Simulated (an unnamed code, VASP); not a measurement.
## Two plane-wave programs on CdSe

File POSCAR:

```
CdSe
1.0
    0.0000000000      3.0984146730      3.0984146730
    3.0984146730      0.0000000000      3.0984146730
    3.0984146730      3.0984146730      0.0000000000
Cd Se
1 1
Direct
    0.0000000000      0.0000000000      0.0000000000
    0.7500000000      0.7500000000      0.7500000000
```

Contents of INCAR.step1:

```
ALGO = Normal
EDIFF = 1E-4
ENCUT = 520
GGA = PE
ISMEAR = 0
LASPH = True
LCHARG = False
LREAL = False
LWAVE = True
NBANDS = 16
NELM = 100
PREC = Accurate
SIGMA = 0.02
```

The input INCAR.step2:

```
ALGO = Normal
EDIFF = 1E-7
ENCUT = 520
ISIF = 2
ISMEAR = 0
ISTART = 1
LASPH = True
LCHARG = False
LMIXTAU = True
LREAL = False
LWAVE = False
METAGGA = R2SCAN
NBANDS = 16
NELM = 100
PREC = Accurate
SIGMA = 0.02
```

The input KPOINTS:

```
k-points
0
Gamma
  10 10 10
```

Input for the unnamed code:

```yaml
crystal:
  lattice:
    - [0.0, 3.098414673, 3.098414673]
    - [3.098414673, 0.0, 3.098414673]
    - [3.098414673, 3.098414673, 0.0]
  atoms:
    - { symbol: Cd, position: [0.0, 0.0, 0.0] }
    - { symbol: Se, position: [0.75, 0.75, 0.75] }
basis:
  ecutwfc: 500
kpoints:
  mp_grid: { grid: [10, 10, 10] }
  band_path: { path: [VBM, CBM], npoints: 2 }
hamiltonian:
  xc: r2scan
scf:
  occupations: { method: gaussian, width: 0.02 }
output:
  forces: false
  stress: false
  eigenvalues: true
checkpoint:
  read: start.run
  write: ck
  compress: false
  write_wavefunctions: false
  write_every: 100000
```

Measurements of this composition are mostly on another form, of space group No. 186.

Alike in both runs: task single point; functional r2SCAN; k mesh 10 × 10 × 10; occupations gaussian, width 0.02 eV; no spin polarisation.

|  | VASP | unnamed code |
| --- | --- | --- |
| version | VASP 6.6.1 | unnamed code |
| potentials or method | VASP PAW PBE potentials, release 64 (Cd, Se) | scalar-relativistic, plane waves, PAW |
| plane-wave cutoff (eV) | 520 | 500 |
| valence electrons in the cell | 18 | 36 |

```tsv
	VASP	unnamed code	unnamed code less VASP
gap on the k mesh at the Fermi level (eV)	0.96	0.97	+0.011
least direct gap on the mesh (eV)	0.96	0.97	+0.011
```

The functional is the same, so the differences come from potentials, cutoffs and numerics. The two sets of potentials don't hold the same shells in valence.

Caveats: the PAW data sets were made with another functional, which shifts forces and pressure a little (VASP). r2SCAN opens gaps a little over a GGA but as a rule still falls short of measured ones.

How long it took:

|  | unnamed code | VASP |
| --- | --- | --- |
| wall time | 14 s | not given |
| run on | 1 thread | 1 core |
| processor | Arm Neoverse V2 | Intel Xeon Platinum 8259CL (Skylake/Cascade Lake) |
| launch command | `dft run input.yaml --threads 1 --pin off --max-ram 2560MiB --backend cpu --events-out ev --progress --plain --runs-dir out` | `mpirun -np 1 vasp_std > vasp.out` |

Each run was timed once on a host shared with other jobs, which can slow it. A time includes anything else that the run computed. The unnamed code was a development build. These times show the scale of the cost.
